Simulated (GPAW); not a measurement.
Crystal: GaP.

```xyz
4
Lattice="3.8417 0.0000 0.0000 -1.9209 3.3270 0.0000 0.0000 0.0000 6.3329" Properties=species:S:1:pos:R:3 pbc="T T T"
Ga    0.0000    2.2180    0.0003
Ga    1.9209    1.1090    3.1668
P     0.0000    2.2180    2.3682
P     1.9209    1.1090    5.5346
```

Measurements of this composition are mostly on another form, of space group No. 216.

| Quantity | Value |
| --- | --- |
| Program | GPAW 26.7.0 |
| Task | relaxation of cell and atoms |
| Functional | BLYP |
| Dispersion | D3 |
| Potentials or basis | PAW data sets generated in the run's folder for this functional |
| Cutoff | 600 eV |
| Basis | pw |
| k mesh | 6 × 6 × 3 |
| Occupations | fermi-dirac, width 0.05 eV |
| Spin | no spin polarisation |

At the start: pressure 5.2 GPa; volume 20.24 Å³/atom.

Q: Where does the relaxation end?

A: Over 6 steps the energy falls by 19.5 meV/atom and the volume is 21.49 Å³/atom (+6.2 %); space group P6_3mc (No. 186, to 0.05 Å).

Step by step:
| step | energy change (eV) | largest force (eV/Å) | pressure (GPa) | volume (Å³) |
| --- | --- | --- | --- | --- |
| 1 | 0.0000 | 0.0675 | 5.19 | 80.94 |
| 2 | -0.0176 | 0.0457 | 4.50 | 81.51 |
| 3 | -0.0770 | 0.0616 | 0.34 | 85.55 |
| 4 | -0.0776 | 0.0475 | 0.05 | 85.88 |
| 5 | -0.0778 | 0.0252 | -0.04 | 85.98 |
| 6 | -0.0779 | 0.0044 | -0.04 | 85.98 |

Final structure:
```
Ga P
1.0
     3.91471    0.00000    0.00000
    -1.95735    3.39024    0.00000
     0.00000    0.00000    6.47838
Ga P
2 2
Direct
  0.33333 0.66667 0.00061
  0.66667 0.33333 0.50061
  0.33333 0.66667 0.37339
  0.66667 0.33333 0.87339
```

Caveat: the data sets keep Ga 3d, Li 1s and Be 1s frozen, and some such compounds lay over 1.5 % in volume off other programs; the real-space grid changes only in steps as the cell moves; an odd mesh through Γ misses points on the zone boundary, where band edges often lie.

The BLYP+D3 cell relaxation behind this (4 atoms in its input) took 69 s on one thread of Arm Neoverse V2. The host was shared with other jobs.
